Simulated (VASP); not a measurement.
# In2Pt (Damiaoite) (Fm-3m) in VASP: a series of runs, part 2 of 2

VASP 6.6.1. Earlier steps stand in the parts before.

## 5. Single point, PBEsol (cell and atoms relaxed tightly for response)

File INCAR:

```
SYSTEM = In2Pt
  PREC = Accurate
  ENCUT = 520
  EDIFF = 1E-6
  ISMEAR = -1
  SIGMA = 0.15
  LREAL = .FALSE.
  LASPH = .TRUE.
  NELM = 100
  ALGO = Normal
  ISIF = 2
  LWAVE = .FALSE.
  LCHARG = .FALSE.
  GGA = PS
  NBANDS = 25
```

File KPOINTS:

```
Automatic mesh
0
G
  12 12 12
  0 0 0
```

File POSCAR:

```
In2Pt
1.0
    0.0000000000      3.1870896384      3.1870896384
    3.1870896384      0.0000000000      3.1870896384
    3.1870896384      3.1870896384      0.0000000000
In Pt
2 1
Direct
    0.2500000000      0.2500000000      0.2500000000
    0.7500000000      0.7500000000      0.7500000000
    0.0000000000      0.0000000000      0.0000000000
```

Potentials or basis: VASP PAW PBE potentials, release 64 (In_d, Pt).

Launch:

```bash
cat potpaw_PBE.64/In_d/POTCAR potpaw_PBE.64/Pt/POTCAR > POTCAR
mpirun -np 1 vasp_std > vasp.out
```

OUTCAR:

```text
SYSTEM = In2Pt
   PREC = Accurate
   ENCUT = 520
   EDIFF = 1E-6
   ISMEAR = -1
   LREAL = .FALSE.
   LASPH = .TRUE.
   NELM = 100
   ISIF = 2
   GGA = PS

 ion  position               nearest neighbor table
   1  0.250  0.250  0.250-   3 2.76   3 2.76   3 2.76   3 2.76   2 3.19   2 3.19   2 3.19   2 3.19
                             2 3.19   2 3.19
   2  0.750  0.750  0.750-   3 2.76   3 2.76   3 2.76   3 2.76   1 3.19   1 3.19   1 3.19   1 3.19
                             1 3.19   1 3.19
   3  0.000  0.000  0.000-   2 2.76   2 2.76   2 2.76   1 2.76   2 2.76   1 2.76   1 2.76   1 2.76

  LATTYP: Found a face centered cubic cell.
 ALAT       =     6.3741792768

  Lattice vectors:

 A1 = (   0.0000000000,   3.1870896384,   3.1870896384)
 A2 = (   3.1870896384,   0.0000000000,   3.1870896384)
 A3 = (   3.1870896384,   3.1870896384,   0.0000000000)

Analysis of symmetry for initial positions (statically):
=====================================================================
 Subroutine PRICEL returns:
 Original cell was already a primitive cell.

 Routine SETGRP: Setting up the symmetry group for a
 face centered cubic supercell.

[... 167 lines left out ...]
  energy without entropy =      -14.33570841  energy(sigma->0) =      -14.37896636

 E-fermi :   8.3578     XC(G=0): -11.2173

 val. band max:        8.3523900787   @ k =   0.3333   0.2500   0.0833
 cond. band min:       8.3634205872   @ k =  -0.3333   0.3333   0.0000
 fundamental gap:      0.0110305084
 Fermi energy:         8.3577763950

 k-point     1 :       0.0000    0.0000    0.0000
  band No.  band energies     occupation
      1      -6.3259      2.00000
      2      -6.3259      2.00000
      3      -6.1394      2.00000
      4      -6.1394      2.00000
      5      -6.1394      2.00000
      6      -5.8131      2.00000
[... 661 lines left out ...]
     24      16.7177      0.00000
     25      17.5216      0.00000

 [... further k-points ...]

------------------------ aborting loop because EDIFF is reached ----------------------------------------

  FORCE on cell =-STRESS in cart. coord.  units (eV):
  Direction    XX          YY          ZZ          XY          YZ          ZX
  --------------------------------------------------------------------------------------
  -------------------------------------------------------------------------------------
  Total       -0.0053719     -0.0053719     -0.0053719      0.0000000      0.0000000     -0.0000000
  in kB       -0.1329297     -0.1329297     -0.1329297      0.0000000      0.0000000     -0.0000000
  external PRESSURE =      -0.1329297 kB  Pullay stress =       0.0000000 kB

 VOLUME and BASIS-vectors are now :
 -----------------------------------------------------------------------------
  energy-cutoff  :      520.00
  volume of cell :       64.75
      direct lattice vectors                 reciprocal lattice vectors
     0.000000000  3.187089638  3.187089638    -0.156882942  0.156882942  0.156882942
     3.187089638  0.000000000  3.187089638     0.156882942 -0.156882942  0.156882942
     3.187089638  3.187089638  0.000000000     0.156882942  0.156882942 -0.156882942

 POSITION                                       TOTAL-FORCE (eV/Angst)
 -----------------------------------------------------------------------------------
      1.59354      1.59354      1.59354         0.000000      0.000000      0.000000
      4.78063      4.78063      4.78063        -0.000000     -0.000000     -0.000000
      0.00000      0.00000      0.00000        -0.000000     -0.000000     -0.000000
 -----------------------------------------------------------------------------------
    total drift:                                0.000000      0.000000      0.000000

  FREE ENERGIE OF THE ION-ELECTRON SYSTEM (eV)
  ---------------------------------------------------
  free  energy   TOTEN  =       -14.4222243149 eV

  energy  without entropy=      -14.3357084068  energy(sigma->0) =      -14.37896636
```

OSZICAR:

```text
N       E                     dE             d eps       ncg     rms          rms(c)
DAV:   1     0.321396121665E+03    0.32140E+03   -0.17488E+04  3640   0.195E+03
DAV:   2     0.133717270808E+02   -0.30802E+03   -0.29551E+03  3713   0.437E+02
DAV:   3    -0.139656587030E+02   -0.27337E+02   -0.26671E+02  4305   0.143E+02
DAV:   4    -0.148068692155E+02   -0.84121E+00   -0.83896E+00  4292   0.257E+01
DAV:   5    -0.148470015916E+02   -0.40132E-01   -0.40130E-01  5514   0.496E+00    0.835E+00
DAV:   6    -0.145177810298E+02    0.32922E+00   -0.77668E-01  4241   0.928E+00    0.355E+00
DAV:   7    -0.144409107695E+02    0.76870E-01   -0.10593E-01  5081   0.503E+00    0.181E+00
DAV:   8    -0.144230871273E+02    0.17824E-01   -0.40307E-02  4524   0.157E+00    0.409E-01
DAV:   9    -0.144221598136E+02    0.92731E-03   -0.45303E-03  4773   0.968E-01    0.114E-01
DAV:  10    -0.144222091389E+02   -0.49325E-04   -0.21798E-04  5121   0.185E-01    0.434E-02
DAV:  11    -0.144222226124E+02   -0.13474E-04   -0.23306E-05  4004   0.396E-02    0.499E-03
DAV:  12    -0.144222244201E+02   -0.18076E-05   -0.20814E-06  3599   0.105E-02    0.384E-03
DAV:  13    -0.144222243149E+02    0.10518E-06   -0.36513E-07  2702   0.460E-03
   1 F= -.14422224E+02 E0= -.14378966E+02  d E =-.865159E-01
```

Run time: 79 s. Hardware: 1 thread of Intel Xeon 6975P-C (Granite Rapids), shared host; peak memory 0.24 GiB.

Results:

```
Free energy            : -14.4222 eV
Pressure               : 0.0 GPa
Band gap on the k mesh : none (metal or under the smearing width)
```

Levels at points of the mesh, in eV from the Fermi level:
| k point | band 16 | band 17 | band 18 | band 19 | band 20 | band 21 |
| --- | --- | --- | --- | --- | --- | --- |
| (0.00, 0.00, 0.00) | -2.85 | 0.97 | 4.41 | 4.41 | 4.41 | 4.72 |
| (0.50, 0.00, 0.00) | -2.85 | -2.85 | 1.44 | 1.44 | 3.21 | 3.38 |
| (0.50, 0.50, 0.00) | -2.88 | -2.57 | -1.58 | -1.58 | 1.51 | 3.48 |

Caveat: the PAW data sets were made with another functional, which shifts forces and pressure a little. Spin-orbit coupling is left out, which matters for the levels of Pt.

## 6. Summary

| task | cell | k mesh | cutoff (eV) | smearing | gap on the mesh (eV) | pressure (GPa) |
| --- | --- | --- | --- | --- | --- | --- |
| single point | Fm-3m, 21.56 Å³/atom | 12 × 12 × 12 | 520 | gaussian 0.1 eV | none | 0.0 |
| relaxation of cell and atoms | relaxed | 12 × 12 × 12 | 600 | gaussian 0.1 eV | none | 0.0 |
| single point | Fm-3m, 21.48 Å³/atom | 6 × 6 × 6 | 520 | gaussian 0.1 eV | none | 0.6 |
| single point | cell and atoms relaxed tightly for response | 12 × 12 × 12 | 520 | fermi-dirac 0.15 eV | none | 0.0 |

Alike in all rows: level PBEsol; potentials or basis VASP PAW PBE potentials, release 64 (In_d, Pt); no spin polarisation.

Caveats: the PAW data sets were made with another functional, which shifts forces and pressure a little.

Total energies depend on the potentials used, so only differences within one code and one set of settings carry meaning.
